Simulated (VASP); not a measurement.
# ZrIr3: relaxation of cell and atoms with PBE

ZrIr3:

```
Zr Ir
1.0
     3.97734    0.00000    0.00000
     0.00000    3.97734    0.00000
     0.00000    0.00000    3.97734
Zr Ir
1 3
Direct
  0.00000 0.00000 0.00000
  0.00000 0.50000 0.50000
  0.50000 0.00000 0.50000
  0.50000 0.50000 0.00000
```

- Program: VASP 6.6.1
- Task: relaxation of cell and atoms
- Functional: PBE
- Potentials or basis: VASP PAW PBE potentials, release 64 (Zr_sv, Ir)
- Cutoff: 520 eV
- k mesh: 9 × 9 × 9
- Occupations: gaussian, width 0.1 eV
- Spin: no spin polarisation
- Further INCAR settings: ALGO = Normal; EDIFF = 1e-07; IBRION = 2; POTIM = 0.3; EDIFFG = -0.005; NSW = 60; ISIF = 3

```json
{
 "Pressure after relaxing": "0.0 GPa",
 "Band gap on the k mesh": "none (metal or under the smearing width)"
}
```

Final structure:
```
Zr Ir
1.0
     3.97734    0.00000    0.00000
     0.00000    3.97734    0.00000
     0.00000    0.00000    3.97734
Zr Ir
1 3
Direct
  0.00000 0.00000 0.00000
  0.00000 0.50000 0.50000
  0.50000 0.00000 0.50000
  0.50000 0.50000 0.00000
```

Levels at points of the mesh, in eV from the Fermi level:
```csv
k point,band 16,band 17,band 18,band 19,band 20,band 21,band 22,band 23
"(0.00, 0.00, 0.00)",-0.02,1.23,1.79,1.79,1.79,3.00,3.00,3.00
```

Run time: 31 s on 1 thread of Intel(R) Xeon(R) 6975P-C (Granite Rapids), with other jobs on the host, peak memory 0.2 GiB.

Caveat: the relaxation stopped at its first step, so nothing moved. The run has no spin-orbit coupling, so splittings on Ir are missing.
